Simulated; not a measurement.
The system is CdCl2.

```
Cd Cl
1.0
     1.92500    1.11140    5.82000
    -1.92500    1.11140    5.82000
     0.00000   -2.22280    5.82000
Cd Cl
1 2
Direct
  0.00000 0.00000 0.00000
  0.75000 0.75000 0.75000
  0.25000 0.25000 0.25000
```

Below is the output of the program for this cell. Logs are shortened: lines on timing, memory, paths and dates and some standing lists are left out, and cuts for length are marked.

```text
Warning: RAYON_NUM_THREADS=2 ignored (pool sized by the plan → 2); use --threads N
The last accepted step is kept in <dir> (removed where the run ends without a failure and the disk answers)
LAPW: plane waves up to 7.713 Å⁻¹, error target 2.0e-3 eV per atom; small_component_spin mean_spin; Cl in spheres of 1.143 Å, 15 of its electrons in bands, Dirac shells []; Cd in spheres of 1.434 Å, 20 of its electrons in bands, Dirac shells [] (how accurate: hamiltonian.pseudopotentials.lapw.basis_error, Limitations)
Engine: dft, x86_64-unknown-linux-gnu
Pseudopotentials: kind: all_electron
Pseudopotential: Cd, LAPW, valence charge 20, lapw/all_electron/scalar/gaussian/Cd, Koelling and Harmon's equation, gaussian nucleus
Pseudopotential: Cl, LAPW, valence charge 15, lapw/all_electron/scalar/gaussian/Cl, Koelling and Harmon's equation, gaussian nucleus
Functional definition: PBEsol
  exchange = pbesol_x
  correlation = pbesol_c
Crystal: 3 atoms, lattice volume = 74.709 Å³
Basis set: ecut = 226.62966389076792 eV, 579 PW (Γ), FFT grids on a1−a3, a2−a3, a3, exchange–correlation at level 2
Bands: 30, of which v1, the nominal top of the filled ones, is band 25 counted from 1 (24 counted from 0)
Symmetry: 12 space group operations
Space group: R-3m (ITA 166), of the structure as read, at distance tolerance 4.2e-5 Å
k-points: 65 of 512
Non-local potential: Cd, projectors of the file, none
Non-local potential: Cl, projectors of the file, none
Initial density: superposition of atomic densities (chi_scale 0.1, normalization cell, long waves kept (reshape's long-wave potential 0.29 eV rms))
Initial wavefunctions: plane waves of lowest kinetic energy (no species holds an atomic orbital)
Functional: x = pbesol(κ = 0.804, μ = 0.12345679012345678), c = pbesol(β = 0.046)
iter 1 solved again at ethr=3.05e-3 eV; its pass at ethr=1.00e-1 eV (dr2=1.52e0 eV) is discarded
SCF iter   1: F=—  HF=-177247.622321 eV  |F-HF|=—  |Δ(HF+E_count)|=         —  Δρ=2.93e-2  dr2=1.52e0  ethr=3.05e-3  ⟨swp⟩=2.0  Hψ=13151  notcnv=0
[... 86 lines left out ...]
preconditioner: auto → Resta (q_TF=auto, 2.696 Å⁻¹)  ε∞=4.4  [insulator: Δε(μ)=3.682 eV  Ē_g=13.985 eV  σ=0.050 eV  W_gap=1.00  n_scr=22 (ndim 8)  ℏωp=25.8 eV  f_vac=0.054  D(μ)=0.00/eV (n_scr^D=0)  ε∞_Penn≈4.4]
SCF iter   2: F=-177246.156950 eV  HF=-177246.156950 eV  |F-HF|=3.02e-7  |Δ(HF+E_count)|=   1.03e-6  Δρ=9.85e-6  dr2=7.84e-9  ethr=3.94e-11  ⟨swp⟩=3.0  Hψ=5530  notcnv=0
SCF 7 converged in 2 iterations: F = -177246.156950 eV  dr2 = 7.84e-9
relax step   7: F+E_penalty+E_count = -177246.15695008 eV  Δ(F+E_penalty+E_count) = -7.400e-6 eV  max|allowed force component| = 4.365e-3 eV/Å  Δτ_max = 0.0000 Å  P = +20.020 GPa  Ω = 53.743 Å³  stress off target by 2.48e-2 GPa  SCF on the basis re-selected at this cell (its energy is not comparable with the rows above)  (2 SCF iters)
basis re-selected at this cell: Δ(F+E_penalty+E_count) = -7.400e-6 eV, ΔP = +0.000 GPa vs the last step (what re-selecting the basis moved, after the strain that the cell walked since its last selection, with what the two solves' SCF thresholds leave and, on support functions, any second-order correction that the steps lacked; it is no measure of the basis error at this ecutwfc). This SCF's stress stands 2.48e-2 GPa from its target on what of the cell is left free (relax.cell.stress_tol is 5.00e-2 GPa) and its largest allowed force component is 4.36e-3 eV/Å (relax.f_tol is 5.00e-3 eV/Å): within both
SCF converged after 2 iterations
Free energy (F): -177246.156950 eV
Harris-Foulkes:  -177246.156950 eV  (|F-HF|=3.02e-7)
Internal energy: -177246.156950 eV  (E = F + TS)
E sigma→0 (E₀):  -177246.156950 eV
Fermi energy:    11.954104 eV
--- Per-component energies (eV) ---
  E_band       = -3414.067378
  E_kinetic    = 184614.806246
  E_xc         = -5639.394164
  E_electrostatic = -356221.569032  (all electrons and nuclei)
  E_smearing   = -0.000000  (= −TS)
  E_closure    = 0.000000  (closes the sum)
  E_atoms      = -177238.636511  (free atoms, spherical and without spin; not in F)
  Σ components = -177246.156950   (vs F -177246.156950, Δ=0.00e0)
  Basis errors (estimates in eV, not in F): energy 9.1e-4 per atom: plane waves 8.8e-4 (5.2e-4 summed), levels above the bands 1.7e-65, relativity 9.4e-8, radial functions 3.1e-5, core shells 4.2e-6; eigenvalues (radial functions only) 1.2e-5; not estimated: angular momenta, meshes, grids; target (lapw.basis_error) 2.0e-3; muffin-tin radii Cl 1.024 Å, Cd 1.285 Å
--- Forces (eV/Å), atoms counted from 1 ---
  atom   1  Cd     0.00000000     0.00000000    -0.00000000
  atom   2  Cl     0.00000000     0.00000000     0.00436485
  atom   3  Cl    -0.00000000    -0.00000000    -0.00436485
  max |Σ_I F_I| component: 1.16e-18 eV/Å
--- Stress (GPa, compression-positive) ---
       20.024770       0.000000      -0.000000
        0.000000      20.024770       0.000000
       -0.000000       0.000000      20.010371
  P = ⅓ Tr σ = 20.0200 GPa (200.200 kbar)
--- Relaxed structure (6 steps of the walk, 6 accepted, 1 SCFs on fresh bases) ---
  F+E_penalty+E_count = -177246.15695008 eV   max|allowed force component| = 4.365e-3 eV/Å   (the final SCF, on the basis selected at the relaxed cell)
  cell:  # Å, volume = 53.7434 Å³
    - [1.7365237708631802, 1.0025824665620409, 5.144850781899955]
    - [-1.7365237708631802, 1.0025824665620409, 5.144850781899955]
    - [-1.9646031095153324e-33, -2.0051649331240813, 5.144850781899955]
  atoms:
    - { symbol: Cd, position: [-4.636527045375198e-19, -4.636527045375201e-19, -4.6365270453752015e-19] }
    - { symbol: Cl, position: [0.7625694375860507, 0.7625694375860507, 0.7625694375860508] }
    - { symbol: Cl, position: [0.23743056241394941, 0.23743056241394941, 0.23743056241394944] }
```

Problem. Write the input and the command behind it.

Solution. Relaxation of cell and atoms with PBEsol, no spin polarisation. The files as run (others can give the same):

input.yaml
```yaml
crystal:
  lattice:
    - [1.925, 1.1113992682, 5.82]
    - [-1.925, 1.1113992682, 5.82]
    - [0.0, -2.2227985364, 5.82]
  atoms:
    - { symbol: Cd, position: [0.0, 0.0, 0.0] }
    - { symbol: Cl, position: [0.75, 0.75, 0.75] }
    - { symbol: Cl, position: [0.25, 0.25, 0.25] }
kpoints:
  mp_grid: { grid: [8, 8, 8] }
scf:
  occupations: { method: fermi_dirac, width: 0.05 }
hamiltonian:
  xc: pbesol
  pseudopotentials: { kind: all_electron, lapw: { basis_error: 0.002 } }
output:
  forces: true
  stress: true
relax:
  f_tol: 0.005
  max_steps: 60
  cell: { p_target: 20 }
```

Potentials or basis: all-electron LAPW, scalar-relativistic.
Launch:
```bash
$ dft run input.yaml --threads 2 --pin off --max-ram 8192MiB --backend cpu --events-out ev --progress --plain --runs-dir out
```

Caveat: the volume moved by over 15 %.

Time and hardware: the PBEsol cell relaxation behind this (3 atoms in its input) took 18 s of wall time on 2 threads of AMD EPYC 9R45 (Zen 5), with a peak memory of 0.51 GiB. The host was shared with other jobs. The program was a development build.
